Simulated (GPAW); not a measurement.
Wanted: a Python script for a GPAW 26.7.0 run.

```yaml
Task: single point
Functional: PBE
Potentials_or_basis: GPAW PAW data sets (gpaw-data 1.2.1)
Cutoff: 800 eV
Basis: pw
k_mesh: 9 × 9 × 9
Occupations: fermi-dirac, width 0.05 eV
Spin: collinear spin, ferromagnetic start
Starting_moments: "[2.0, 0.0, 0.0] μB"
Maxiter: 150
```

The structure of PrO2 lies in PrO2.cif:

```cif
data_PrO2
_cell_length_a 3.80494159
_cell_length_b 3.80494159
_cell_length_c 3.80494159
_cell_angle_alpha 60.00000000
_cell_angle_beta 60.00000000
_cell_angle_gamma 60.00000000
_space_group_name_H-M_alt 'P1'
_space_group_name_Hall 'P 1'
_space_group_IT_number 1
loop_
_space_group_symop_operation_xyz
'x,y,z'
loop_
_atom_site_label
_atom_site_type_symbol
_atom_site_symmetry_multiplicity
_atom_site_Wyckoff_symbol
_atom_site_fract_x
_atom_site_fract_y
_atom_site_fract_z
_atom_site_occupancy
Pr1 Pr 1 a 0.0000000000 0.0000000000 0.0000000000 1
O1 O 1 a 0.7500000000 0.7500000000 0.7500000000 1
O2 O 1 a 0.2500000000 0.2500000000 0.2500000000 1
```

One way to write it, as run:

run.py

```python
from ase.io import read
from gpaw import PW
from gpaw.dft import DFT

atoms = read('PrO2.cif')
atoms.set_initial_magnetic_moments([2.0, 0.0, 0.0])

dft = DFT(atoms,
          mode=PW(800),
          xc='PBE',
          kpts={'size': (9, 9, 9), 'gamma': True},
          occupations={'name': 'fermi-dirac', 'width': 0.05},
          nbands=27,
          convergence={'density': 1e-05, 'energy': 1e-05},
          maxiter=150,
          txt='gpaw.txt')
print(f'Energy: {dft.calculate_energy():.6f} eV')
print('Forces (eV/A):')
print(dft.calculate_forces().round(4))
print('Stress (eV/A^3):', dft.calculate_stress().round(6))
print('Moments:', dft.magmoms()[1].round(3))
dft.write_gpw_file('gs.gpw')
```

Potentials or basis: GPAW PAW data sets (gpaw-data 1.2.1), pw.

The run is started by

```sh
$ OMP_NUM_THREADS=1 python run.py
```

It gave:

```
Pressure               : 5.5 GPa
Band gap on the k mesh : none (metal or under the smearing width)
Net moment             : 1.00 μB per cell
Site moments           : Pr +1.16; O -0.07 μB
```

Caveat: one-centre terms of the f shell are cut off; the magnetic or orbital state may not be the lowest; spin-orbit coupling is left out, which moves the levels of the heavy elements; without U or exact exchange the f levels are misplaced, which can close gaps and shift moments and volumes.

Wall time 2.2 min on 1 thread of Arm Neoverse V1, with other jobs on the host, peak memory 0.26 GiB.
